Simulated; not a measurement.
## Relaxing YGa15N16

These are results of DFT PBE, scalar-relativistic, plane waves, PAW, not measurements. Settings: 420 eV cutoff, 3×3×3 k-mesh, Gaussian smearing of 0.01 eV, no spin polarisation.

What was changed: Y on a Ga site (Wyckoff letter a), charge +0, atoms relaxed at the host's cell.

In a supercell of 32 atoms the defect feels its periodic images.

Spin polarisation was left out.

Command:

```bash
dft run input.yaml --threads 4 --pin off --max-ram 8192MiB --backend cpu --events-out ev --progress --plain --runs-dir out
```

Input:

```yaml
crystal:
  lattice:
    - [4.5484769843, 4.5484769843, -4.5484769843]
    - [-4.5484769843, -4.5484769843, -4.5484769843]
    - [-4.5484769843, 4.5484769843, 4.5484769843]
  atoms:
    - { symbol: "Y", position: [0.25, 0.0, 0.75] }
    - { symbol: Ga, position: [0.5, 0.75, 0.75] }
    - { symbol: Ga, position: [0.75, 0.5, 0.75] }
    - { symbol: Ga, position: [0.75, 0.0, 0.25] }
    - { symbol: Ga, position: [0.0, 1.0, 0.0] }
    - { symbol: Ga, position: [0.25, 0.75, 0.0] }
    - { symbol: Ga, position: [0.5, 0.5, 0.0] }
    - { symbol: Ga, position: [0.75, 0.25, 0.0] }
    - { symbol: Ga, position: [0.0, 0.25, 0.75] }
    - { symbol: Ga, position: [0.5, 0.0, 0.5] }
    - { symbol: Ga, position: [0.75, 0.75, 0.5] }
    - { symbol: Ga, position: [0.0, 0.75, 0.25] }
    - { symbol: Ga, position: [0.25, 0.5, 0.25] }
    - { symbol: Ga, position: [0.5, 0.25, 0.25] }
    - { symbol: Ga, position: [0.0, 0.5, 0.5] }
    - { symbol: Ga, position: [0.25, 0.25, 0.5] }
    - { symbol: "N", position: [0.25, 0.0, 0.0] }
    - { symbol: "N", position: [0.5, 0.75, 0.0] }
    - { symbol: "N", position: [0.75, 0.5, 0.0] }
    - { symbol: "N", position: [0.75, 0.0, 0.5] }
    - { symbol: "N", position: [0.0, 0.0, 0.25] }
    - { symbol: "N", position: [0.25, 0.75, 0.25] }
    - { symbol: "N", position: [0.5, 0.5, 0.25] }
    - { symbol: "N", position: [0.75, 0.25, 0.25] }
    - { symbol: "N", position: [0.0, 0.25, 0.0] }
    - { symbol: "N", position: [0.5, 0.0, 0.75] }
    - { symbol: "N", position: [0.75, 0.75, 0.75] }
    - { symbol: "N", position: [0.0, 0.75, 0.5] }
    - { symbol: "N", position: [0.25, 0.5, 0.5] }
    - { symbol: "N", position: [0.5, 0.25, 0.5] }
    - { symbol: "N", position: [0.0, 0.5, 0.75] }
    - { symbol: "N", position: [0.25, 0.25, 0.75] }
  host:
    lattice:
      - [0.0, 2.2742384922, 2.2742384922]
      - [2.2742384922, 0.0, 2.2742384922]
      - [2.2742384922, 2.2742384922, 0.0]
    atoms:
      - { symbol: Ga, position: [0.0, 0.0, 0.0] }
      - { symbol: "N", position: [0.75, 0.75, 0.75] }
basis:
  ecutwfc: 420
  xc_grid: 2
kpoints:
  mp_grid: { grid: [3, 3, 3], shift: [0.0, 0.0, 0.0] }
hamiltonian:
  xc: pbe
scf:
  occupations: { method: gaussian, width: 0.01 }
output:
  forces: true
  stress: false
  eigenvalues: true
  charged_corrections:
    defect_position: [0.25, 0.0, 0.75]
    epsilon: [[10.9988, 0.0, 0.0], [0.0, 10.9988, 0.0], [0.0, 0.0, 10.9988]]
  write_density: true
  write_potential: true
  elf: true
  volumetric_format: npy
relax:
  adjacent_minimum: "off"
  f_tol: 0.025
  max_steps: 45
```

F is the free energy.

Steps:

```csv
step,F − F(1) (eV),largest force component (eV/Å)
1,0.0000,3.170
2,-2.0905,0.408
3,-2.1508,0.073
4,-2.1555,0.012
```

Relaxed structure:

```cif
data_structure
_symmetry_space_group_name_H-M 'P 1'
_symmetry_Int_Tables_number 1
_cell_length_a 7.8782
_cell_length_b 7.8782
_cell_length_c 7.8782
_cell_angle_alpha 109.471
_cell_angle_beta 109.471
_cell_angle_gamma 109.471
_cell_volume 376.41
loop_
_atom_site_label
_atom_site_type_symbol
_atom_site_fract_x
_atom_site_fract_y
_atom_site_fract_z
_atom_site_occupancy
Y1 Y 0.25000 0.00000 0.75000 1
Ga1 Ga 0.50532 0.74799 0.75000 1
Ga2 Ga 0.75000 0.50000 0.75000 1
Ga3 Ga 0.75000 0.00000 0.25000 1
Ga4 Ga 0.99799 0.00000 0.00532 1
Ga5 Ga 0.25000 0.74799 0.00532 1
Ga6 Ga 0.50201 0.50733 0.00201 1
Ga7 Ga 0.75733 0.25201 0.00201 1
Ga8 Ga 0.99799 0.25532 0.75000 1
Ga9 Ga 0.50532 0.00000 0.49799 1
Ga10 Ga 0.74267 0.74468 0.49468 1
Ga11 Ga 0.99468 0.74468 0.24267 1
Ga12 Ga 0.25000 0.50000 0.25000 1
Ga13 Ga 0.50201 0.25201 0.25733 1
Ga14 Ga 0.99468 0.49267 0.49468 1
Ga15 Ga 0.25000 0.25532 0.49799 1
N1 N 0.25000 0.00000 0.02685 1
N2 N 0.50126 0.75470 0.00126 1
N3 N 0.74656 0.49656 0.99530 1
N4 N 0.75344 0.00000 0.49874 1
N5 N 0.99874 0.00000 0.25344 1
N6 N 0.25000 0.74874 0.25344 1
N7 N 0.49530 0.49656 0.24656 1
N8 N 0.74656 0.24530 0.24656 1
N9 N 0.00470 0.25126 0.00126 1
N10 N 0.52685 0.00000 0.75000 1
N11 N 0.75344 0.74874 0.75000 1
N12 N 0.97315 0.72315 0.47315 1
N13 N 0.25000 0.50344 0.49874 1
N14 N 0.50126 0.25126 0.50470 1
N15 N 0.99874 0.50344 0.75000 1
N16 N 0.25000 0.27685 0.75000 1
```

The run converged. Time: 58 s on 4 threads of Arm Neoverse V1, with other jobs on the host, peak memory 1.4 GiB.